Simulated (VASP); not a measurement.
Input of a VASP 6.6.1 run:

INCAR

```
ALGO     = Normal         # electronic algorithm
EDIFF    = 1E-7           # SCF threshold, eV
ENCUT    = 520            # plane-wave cutoff, eV
GGA      = PS             # functional
ISIF     = 2              # what is computed and relaxed
ISMEAR   = 0              # smearing method
LASPH    = True           # aspherical terms in the spheres
LCHARG   = True           # write CHGCAR
LELF     = True           # ELF
LORBIT   = 10             # projections on sites
LREAL    = False          # projectors in reciprocal space
LVHAR    = True         
LWAVE    = False          # write WAVECAR
NELM     = 100            # most SCF steps
PREC     = Accurate       # precision mode
SIGMA    = 0.02           # smearing width, eV
```

Contents of KPOINTS:

```
k-points
0
Gamma
  9 9 9
```

POSCAR

```
TaS2
1.0
    1.6688130158      0.9634896439      6.3284135830
   -1.6688130158      0.9634896439      6.3284135830
    0.0000000000     -1.9269792878      6.3284135830
Ta S
1 2
Direct
    0.1667489900      0.1667489900      0.1667489900
    0.4184459300      0.4184459300      0.4184459300
    0.5818050800      0.5818050800      0.5818050800
```

Potentials or basis: VASP PAW PBE potentials, release 64 (Ta_pv, S).

Command:

```bash
$ cat potpaw_PBE.64/Ta_pv/POTCAR potpaw_PBE.64/S/POTCAR > POTCAR
$ mpirun -np 1 vasp_std > vasp.out
```

Task: Estimate the pressure.

Result: -2.7 GPa.

Task: Estimate the largest force.

Result: 0.056 eV/Å.

Forces on the atoms (eV/Å):
```
Ta   0.000  0.000  0.001
S    0.000  0.000  0.056
S    0.000  0.000 -0.056
```

Caveat: the PAW data sets were made with another functional, which shifts forces and pressure a little. The run has no spin-orbit coupling, so splittings on Ta are missing.

Cost: the VASP run behind this (3 atoms in its input) needed 2.1 min of wall time on one MPI rank of Intel Xeon 6975P-C (Granite Rapids). The host was shared with other jobs, which can slow a run.
